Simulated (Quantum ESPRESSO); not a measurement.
## Cs2O under changes of volume

One of the cells (33.099 Å³/atom); the others are scaled copies at fixed shape and fractional positions:

```
CELL_PARAMETERS angstrom
2.12800 1.22860 6.33000
-2.12800 1.22860 6.33000
0.00000 -2.45720 6.33000
ATOMIC_POSITIONS crystal
Cs 0.74400 0.74400 0.74400
Cs 0.25600 0.25600 0.25600
O 0.00000 0.00000 0.00000
```

```yaml
Program: Quantum ESPRESSO 7.5
Functional: PBE
Potentials_or_basis: SSSP 1.3 efficiency PBE
Cutoff: 748 eV
Density_cutoff: 5987 eV
k_mesh: 7 × 7 × 7
Occupations: fermi-dirac, width 0.05 eV
Spin: no spin polarisation
```

```tsv
volume (Å³/atom)	energy over the lowest point (meV/atom)	pressure (GPa)	gap on the mesh (eV)	largest force (eV/Å)
31.113	23.62	2.5	1.38	0.255
31.775	14.44	1.9	1.31	0.163
32.437	7.74	1.3	1.24	0.078
33.099	3.25	0.8	1.17	0.001
33.761	?	?	?	?
34.423	0.00	0.0	1.04	0.143
35.085	0.83	-0.4	0.98	0.206
```

**Question.** What does the run at 33.761 Å³/atom give?

**Answer.** Energy over the lowest point 0.74 meV/atom; pressure 0.4 GPa; gap on the mesh 1.10 eV; largest force 0.075 eV/Å.

Worked out: A Birch-Murnaghan fit of order 3 (a polynomial in V^(-2/3)) to the other rows has its minimum at 34.39 Å³/atom with B0 = V·E''(V) = 19.9 GPa and B' = 4.8 at fixed shape and positions, which overstates the stiffness. It gives 0.74 meV/atom at 33.761 Å³/atom, against the run's 0.74, and -dE/dV = 0.4 GPa, against 0.4. A straight line through the other rows of the gap, of slope -3.34 eV per unit of ln V, gives 1.11 eV, against the run's 1.10.

Energies are extrapolated to zero smearing.

Caveats: spin-orbit coupling is left out, which moves the levels of the heavy elements; an odd mesh through Γ misses points on the zone boundary, where band edges often lie.

Time and hardware: 7 timed runs behind this (PBE single point; inputs of 3 atoms) took 2.7 to 3.4 min of wall time each (median 2.9 min), on one thread of Arm Neoverse V1. Launch command: `OMP_NUM_THREADS=1 pw.x -in pw.in > pw.out`. The hosts were shared, so the times are rough.
